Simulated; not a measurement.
Ni3Se2:

```
Se Ni
1.0
     3.01509    1.74076    2.42004
    -3.01509    1.74076    2.42004
     0.00000   -3.48153    2.42004
Se Ni
2 3
Direct
  0.75000 0.75000 0.75000
  0.25000 0.25000 0.25000
  0.25000 0.75000 0.50000
  0.75000 0.50000 0.25000
  0.50000 0.25000 0.75000
```

Base run:

```yaml
Program: an electronic-structure code
Functional: PBE
Potentials_or_basis: built-in PAW
Cutoff: "420 eV (not typed: the program's choice for these potentials)"
k_mesh: 5 × 5 × 5
Occupations: fermi-dirac, width 0.05 eV
Spin: collinear spin, ferromagnetic start
Starting_moments: "[0.0, 0.0, 2.0, 2.0, 2.0] μB"
Fixed_moment: 6 μB
```

Its results: pressure 19.0 GPa; site moments Se +0.38; Ni +1.36 μB; largest force 1.725 eV/Å.

Task: The run is repeated on the same cell with these changes: fixed moment from 6 μB to 2.2 μB; moments at the start from [0.0, 0.0, 2.0, 2.0, 2.0] to [0.0, 0.0, 0.73, 0.73, 0.73]. What comes out?

Result: Pressure 5.0 GPa; site moments Se +0.12; Ni +0.59 μB; largest force 0.809 eV/Å.

Caveats: the cell's inner coordinates are idealised or old, which leaves forces on the atoms; the total moment is fixed, so each spin has its own Fermi level; the thresholds are loose for stress.

Cost: of two timed runs behind this (PBE single point; inputs of 5 atoms), the shorter took 9.9 s of wall time and the longer 16 s, on 2 threads of Arm Neoverse V2. Launch command: `dft run input.yaml --threads 2 --pin off --max-ram 5632MiB --backend cpu --events-out ev --progress --plain --runs-dir out`. The hosts were shared with other jobs. The program was a development build.
